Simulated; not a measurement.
Crystal: SiO2.

```
CELL_PARAMETERS angstrom
4.91656 0.00000 0.00000
-2.45828 4.25786 0.00000
0.00000 0.00000 5.43163
ATOMIC_POSITIONS crystal
Si 0.46880 0.00000 0.66667
Si 0.53120 0.53120 0.00000
Si 0.00000 0.46880 0.33333
O 0.73144 0.14454 0.45218
O 0.85546 0.58690 0.11885
O 0.41310 0.26856 0.78551
O 0.26856 0.41310 0.21449
O 0.58690 0.85546 0.88115
O 0.14454 0.73144 0.54782
```

The cell comes from a database or a generator and needn't be the stable form of this composition.

Base run:

| Property | Result |
| --- | --- |
| Program | unnamed code |
| Functional | PBE |
| Potentials or basis | built-in PAW |
| Cutoff | 420 eV (not typed: the program's choice for these potentials) |
| k mesh | 6 × 6 × 5 |
| Occupations | fermi-dirac, width 0.05 eV |
| Spin | no spin polarisation |

Its results: band gap on the k mesh 5.95 eV, indirect (least direct gap 6.25 eV); pressure 5.6 GPa; largest force 0.284 eV/Å.

The run is repeated on the same cell with these changes: functional from PBE to LDA. What comes out?

Band gap on the k mesh 5.71 eV, indirect (least direct gap 6.02 eV); pressure -1.9 GPa; largest force 0.057 eV/Å.

LDA binds more tightly than PBE, so the same cell stands under less pressure.

Caveats: the PAW data sets come from PBE, with cores solved anew for the run's functional, which leaves a small shift of forces and pressure (some runs).

Wall time of the runs with 9 atoms in the input: LDA band structure, 16 s on 4 threads of Arm Neoverse V2; PBE band structure, 35 s on 4 threads of AMD EPYC (Zen 3). Launch command: `dft run input.yaml --threads 4 --pin off --max-ram 11264MiB --backend cpu --events-out ev --progress --plain --runs-dir out`. This isn't a like-for-like benchmark. The hosts were shared with other jobs. The program was a development build.
